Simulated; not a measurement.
Level of theory: DFT PBEsol, scalar-relativistic, plane waves, PAW. Settings: cutoff 420 eV, Γ-centred meshes no coarser than 0.19 Å⁻¹ for metals and 0.3 Å⁻¹ for insulators (2π included), Gaussian smearing.

All energies are static (0 K, no zero-point motion). Only the structures computed here compete, so a lower one can exist. The k mesh leaves about 4 meV/atom of noise in metals. No run is spin-polarised.

18 distinct structures were compared, and only named types are asked about.

Which is lower for Nb, the bcc or the dhcp structure, and by how much?

The bcc structure, by 304 meV/atom. It takes 17.5 Å³/atom against 18.0.

Which is lower for Nb, the beta-tungsten (A15) or the hcp structure, and by how much?

The beta-tungsten (A15) structure, by 195 meV/atom. It takes 17.9 Å³/atom against 18.0.

Which is lower for Nb, the samarium (9R) or the omega structure, and by how much?

The omega structure, by 97 meV/atom. It takes 17.8 Å³/atom against 18.0.

Timing: 30 of the runs behind this (PBEsol cell relaxation) needed 3.4 s to 9.7 min of wall time each (median 47 s), on 1 to 8 threads of various AMD EPYC, Arm Neoverse and Intel Xeon processors (where recorded). Some hosts were shared, and the program was a development build.
